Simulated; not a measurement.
# Energy landscape near a AlAs structure

Theory: DFT PBEsol, scalar-relativistic, plane waves, PAW.

Settings: cutoff 420 eV, Γ-centred mesh 9×9×4 on the computed 4-atom cell, Gaussian smearing of 0.02 eV; no spin polarisation.

Reference cell:

```yaml
crystal:
  lattice:
    - [4.00239, 0.00000, 0.00000]
    - [-2.00120, 3.46617, 0.00000]
    - [0.00000, 0.00000, 6.57780]
  atoms:
    - { symbol: Al, position: [0.33333, 0.66667, 0.00068] }
    - { symbol: Al, position: [0.66667, 0.33333, 0.50068] }
    - { symbol: As, position: [0.33333, 0.66667, 0.37532] }
    - { symbol: As, position: [0.66667, 0.33333, 0.87532] }
```

Each variant moves atoms of this cell by the vectors given, if any (Å), and then applies a symmetric strain (tensor components, Cartesian axes). The reference cell isn't relaxed at this level. Energies are per atom at zero smearing, counted from the lowest variant. Pressure is positive in compression.

1. strain (xx yy zz yz xz xy, %) -1.11 -1.11 -4.11 0.00 0.00 0.00; moves: Al1 (0.000, 0.000, 0.060); Al2 (0.000, 0.000, 0.060); As3 (0.000, 0.000, -0.060); As4 (0.000, 0.000, -0.060)
2. strain (xx yy zz yz xz xy, %) -1.43 -1.43 4.57 0.00 0.00 0.00; moves: Al1 (0.000, 0.000, 0.060); Al2 (0.000, 0.000, 0.060); As3 (0.000, 0.000, -0.060); As4 (0.000, 0.000, -0.060)
3. strain (xx yy zz yz xz xy, %) 2.28 2.28 0.78 0.00 0.00 0.00; moves: Al1 (0.000, 0.000, 0.046); Al2 (0.000, 0.000, 0.007); As3 (0.000, 0.000, -0.021); As4 (0.000, 0.000, -0.031)
4. strain (xx yy zz yz xz xy, %) -1.54 -1.53 -1.03 0.03 -0.15 -0.50; moves: Al1 (0.001, -0.013, 0.017); Al2 (-0.048, 0.007, -0.025); As3 (-0.047, 0.004, 0.003); As4 (0.093, 0.001, 0.004)
5. strain (xx yy zz yz xz xy, %) 1.54 1.54 10.54 0.00 0.00 0.00; moves: Al1 (0.000, 0.000, -0.150); Al2 (0.000, 0.000, -0.150); As3 (0.000, 0.000, 0.150); As4 (0.000, 0.000, 0.150)
6. strain (xx yy zz yz xz xy, %) 1.59 2.18 -1.11 0.19 0.00 0.00; moves: Al1 (0.000, -0.004, 0.046); Al2 (0.000, -0.073, 0.014); As3 (0.000, 0.050, -0.060); As4 (0.000, 0.027, 0.000)
7. strain (xx yy zz yz xz xy, %) -5.47 -5.47 3.53 0.00 0.00 0.00; moves: Al1 (0.000, 0.000, 0.250); Al2 (0.000, 0.000, 0.250); As3 (0.000, 0.000, -0.250); As4 (0.000, 0.000, -0.250)

Task: Order the variants by energy, lowest first.

Result: 3 (0.0 meV/atom), 4 (1.1 meV/atom), 2 (6.0 meV/atom), 6 (20.6 meV/atom), 1 (71.9 meV/atom), 5 (211.6 meV/atom), 7 (705.2 meV/atom).

Task: Order them by pressure, highest first.

Result: 7 (11.71 GPa), 1 (6.60 GPa), 4 (3.54 GPa), 6 (-1.10 GPa), 2 (-1.36 GPa), 3 (-3.18 GPa), 5 (-3.28 GPa).

 The smearing is narrow for a metal on this mesh.

This wurtzite form isn't the usual stable structure of the compound.

Time and hardware: 7 timed runs behind this (PBEsol single point; inputs of 4 atoms) took 10 to 58 s of wall time each (median 12 s), on one thread (processor not recorded). Launch command: `dft run input.yaml --threads 1 --pin off --max-ram 1331MiB --backend cpu --events-out ev --progress --plain --runs-dir out`. The program was a development build.
